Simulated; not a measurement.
Method: DFT PBE, scalar-relativistic, plane waves, PAW. Settings: cutoff 420 eV, Γ-centred meshes spaced at most about 0.3 Å⁻¹, and about 0.25 Å⁻¹ or finer for metals (2π included), Gaussian smearing. Spin is collinear.

Each guess is relaxed in cell and atoms at zero pressure, on a coarse mesh first where it starts far from rest and then on a converged one. The steps can't lower the symmetry of the start, but it can rise. Energies are static (0 K, no zero-point motion).

This guess for LiO2 isn't its lowest structure:

```cif
data_structure
_symmetry_space_group_name_H-M 'P 1'
_symmetry_Int_Tables_number 1
_cell_length_a 4.3716
_cell_length_b 4.3716
_cell_length_c 4.3716
_cell_angle_alpha 60.000
_cell_angle_beta 60.000
_cell_angle_gamma 60.000
_cell_volume 59.08
loop_
_atom_site_label
_atom_site_type_symbol
_atom_site_fract_x
_atom_site_fract_y
_atom_site_fract_z
_atom_site_occupancy
Li1 Li 0.00000 0.00000 0.00000 1
Li2 Li 0.25000 0.25000 0.25000 1
O1 O 0.12500 0.12500 0.12500 1
O2 O 0.12500 0.12500 0.62500 1
O3 O 0.12500 0.62500 0.12500 1
O4 O 0.62500 0.12500 0.12500 1
```

**Question.** What does it relax into?

**Answer.** Fd-3m at 9.8 Å³/atom → Fd-3m (beta-cristobalite type) at 27.8 Å³/atom. Conventional cell: a = 8.735 Å. Li is surrounded by 4 O at 1.89 Å; O has 2 Li at 1.89 Å.

```cif
data_structure
_symmetry_space_group_name_H-M 'Fd-3m:1'
_symmetry_Int_Tables_number 227
_cell_length_a 8.7353
_cell_length_b 8.7353
_cell_length_c 8.7353
_cell_angle_alpha 90.000
_cell_angle_beta 90.000
_cell_angle_gamma 90.000
_cell_volume 666.55
loop_
_atom_site_label
_atom_site_type_symbol
_atom_site_symmetry_multiplicity
_atom_site_Wyckoff_symbol
_atom_site_fract_x
_atom_site_fract_y
_atom_site_fract_z
_atom_site_occupancy
Li1 Li 8 b 0.00000 0.00000 0.50000 1
O1 O 16 d 0.12500 0.62500 0.12500 1
```

**Question.** Compare it with the lowest LiO2 structure at this level.

**Answer.** It lies 1.29 eV/atom above the lowest of the 3 forms computed, a structure that the Crystallography Open Database (COD) lists, of the marcasite type. Space group Pnnm (No. 58), orthorhombic, a = 3.942 Å, b = 4.927 Å, c = 2.959 Å. Around Li lie 6 O at 2.10–2.12 Å; around O lie 1 O at 1.34 Å and 3 Li at 2.10–2.12 Å. That form has 9.6 Å³/atom and no gap on its mesh, nor has the guess's end. Counting O atoms around Li (those within 1.25 times the shortest such distance or 1.15 times the sum of covalent radii), the guess's end has Li 4 and the lowest form has Li 6. The lowest form holds O–O pairs (shortest 1.34 Å, as in superoxide); in the guess's end the shortest O–O distance is 3.09 Å.

Another magnetic order may lie lower. Some candidate types were left out of the draw beforehand, so a known form may be missing.
